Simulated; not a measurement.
Structures of GaPt3: which is lowest?

Plane-wave DFT with scalar-relativistic PAW potentials, cutoff 500 eV, Γ-centred meshes chosen by cell and gap, Gaussian smearing with energies taken to zero width. Every cell was relaxed (cell and atoms) in a run of its own, within the symmetry of its start. Functional: r2SCAN.

Relaxed structures (starts from databases or built by putting these elements on another compound's sites):
A. I4/mcm, 8 atoms in the computed cell, a = 5.496 Å, c = 7.931 Å; sites (symmetry × multiplicity) Ga -42m × 4, Pt 422 × 4 + m.2m × 8; start: built
B. Pm-3m, 4 atoms in the computed cell, a = 3.908 Å; sites (symmetry × multiplicity) Ga m-3m × 1, Pt 4/mm.m × 3; start: built

Problem. Rank them by energy. Could pressure change the order?

Solution.
| structure | group | E − E(lowest) (meV/atom) | V (Å³/atom) | gap on mesh (eV) |
| --- | --- | --- | --- | --- |
| A | I4/mcm | 0.0 | 14.97 | 0.00 |
| B | Pm-3m | 19.2 | 14.92 | 0.00 |

A is lowest, 19 meV/atom under B. The two lowest differ in volume by under 3 %, too little for a first-order estimate of what pressure does to that pair (other pairs aren't weighed here); with rigid cells even 3 % in favour of the higher one would need about 7 GPa. Other structures may lie lower than all of these, and vibrations aren't counted.

Spin-orbit coupling is left out, which matters for the bands of heavy elements.

Of two timed runs behind this (r2SCAN cell relaxation; inputs of 4 to 8 atoms), the shorter needed 86 s of wall time and the longer 3.6 min, on 1 to 2 threads of AMD EPYC 9R45 (Zen 5) or Intel Xeon at 2.7 GHz. Launch command of the longer: `dft run input.yaml --threads 2 --pin off --max-ram 5120MiB --backend cpu --events-out ev --progress --plain --runs-dir out`. The hosts were shared with other jobs. The program was a development build.
